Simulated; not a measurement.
A plane-wave DFT run (scalar-relativistic PAW potentials unless the input names others): input and command.

```yaml
crystal:
  lattice:
    - [0.0, 2.9029964077, 2.9029964077]
    - [2.9029964077, 0.0, 2.9029964077]
    - [2.9029964077, 2.9029964077, 0.0]
  atoms:
    - { symbol: Hg, position: [0.0, 0.0, 0.0] }
    - { symbol: S, position: [0.25, 0.25, 0.25] }
basis:
  ecutwfc: 420
kpoints:
  mp_grid: { grid: [12, 12, 12] }
hamiltonian:
  xc: pbe
scf:
  occupations: { method: methfessel_paxton, width: 1.0 }
  max_iter: 50
output:
  forces: true
  eigenvalues: true
  stress: true
```

```bash
dft run input.yaml --threads 1 --pin off --max-ram 2560MiB --backend cpu --events-out ev --progress --plain --runs-dir out
```

Abridged log:
```
Basis set: ecut = 420 eV, 941 PW (Γ), exchange–correlation on 60×60×60 points (8 copies of the dense FFT grid, shifted against one another)
Bands: 19, of which v1, the nominal top of the filled ones, is band 13 counted from 1 (12 counted from 0)
Symmetry: 24 space group operations
k-points: 72 of 1728 (time reversal used)
SCF iter   1: F=—  HF=-14715.694763 eV  |F-HF|=—  |Δ(HF+E_count)|=         —  Δρ=1.06e-3  dr2=6.76e-4  ethr=1.77e-3  ⟨swp⟩=5.0  Hψ=6212  notcnv=0
SCF iter   2: F=—  HF=-14715.695272 eV  |F-HF|=—  |Δ(HF+E_count)|=   5.09e-4  S|Δr|=    0.00e0  Δρ=5.48e-4  dr2=1.73e-4  ethr=2.60e-6  ⟨swp⟩=3.2  Hψ=3255  notcnv=0
SCF iter   3: F=—  HF=-14715.695309 eV  |F-HF|=—  |Δ(HF+E_count)|=   3.68e-5  S|Δr|=    0.00e0  Δρ=1.68e-4  dr2=1.45e-5  ethr=6.64e-7  ⟨swp⟩=2.3  Hψ=1676  notcnv=0
SCF iter   4: F=—  HF=-14715.695295 eV  |F-HF|=—  |Δ(HF+E_count)|=   1.41e-5  S|Δr|=    0.00e0  Δρ=7.31e-5  dr2=3.60e-6  ethr=5.58e-8  ⟨swp⟩=2.3  Hψ=1710  notcnv=0
SCF iter   5: F=—  HF=-14715.695297 eV  |F-HF|=—  |Δ(HF+E_count)|=   2.17e-6  S|Δr|=    0.00e0  Δρ=2.22e-5  dr2=3.53e-7  ethr=1.38e-8  ⟨swp⟩=2.2  Hψ=1860  notcnv=0
SCF iter   6: F=-14715.695298 eV  HF=-14715.695297 eV  |F-HF|=9.30e-8  |Δ(HF+E_count)|=   5.91e-7  S|Δr|=    0.00e0  Δρ=7.94e-6  dr2=4.00e-8  ethr=3.85e-10  ⟨swp⟩=6.4  Hψ=6091  notcnv=0
SCF 1 converged in 6 iterations: F = -14715.695298 eV  dr2 = 4.00e-8
SCF converged after 6 iterations
Stability not checked: this state was not tested for a lower state beside it, because cold or Methfessel-Paxton smearing, or corrected tetrahedra, fill the levels in a way that the test cannot read (fill_not_monotonic; see scf.lower_state_search)
Free energy (F): -14715.695298 eV
Harris-Foulkes:  -14715.695297 eV  (|F-HF|=9.30e-8)
Internal energy: -14715.796822 eV  (E = F + TS)
E sigma→0 (E₀):  -14715.720679 eV
Entropy (-TS):   0.101524 eV (50.762 meV/atom)
Fermi energy:    8.830281 eV
Step filling:    the computed levels leave a gap of 0.0000 eV = 0.0 smearing widths at the electron count; against every level under it full and every level over it empty, smearing changes F+E_penalty+E_count by +33.130 meV and its σ→0 estimate by +7.749 meV
--- Forces (eV/Å), atoms counted from 1 ---
  atom   1  Hg     0.00000000     0.00000000     0.00000000
  atom   2  S      0.00000000     0.00000000     0.00000000
--- Stress (GPa, compression-positive) ---
        5.656053       0.000000       0.000000
        0.000000       5.656053       0.000000
        0.000000       0.000000       5.656053
  P = ⅓ Tr σ = 5.6561 GPa (56.561 kbar)
```

Q: What is wrong with this input?

A: The fault is a smearing of electronvolts (scf.occupations: {"method": "gaussian", "width": 0.1} → {"method": "methfessel_paxton", "width": 1.0}, the first being the value of the sound run). Setting it back cures it. The run converged all the same, with an energy at zero smearing 3.89 meV/atom above the reference's, pressure 5.66 GPa, largest force 0.000 eV/Å, no gap on the mesh, so convergence alone doesn't show that an input is right. A reference run from the same start on usual settings converged with pressure 5.99 GPa, largest force 0.000 eV/Å, no gap on the mesh.

The run took 4.9 s on 1 thread of Arm Neoverse V1, on a shared host, peak memory 0.35 GiB.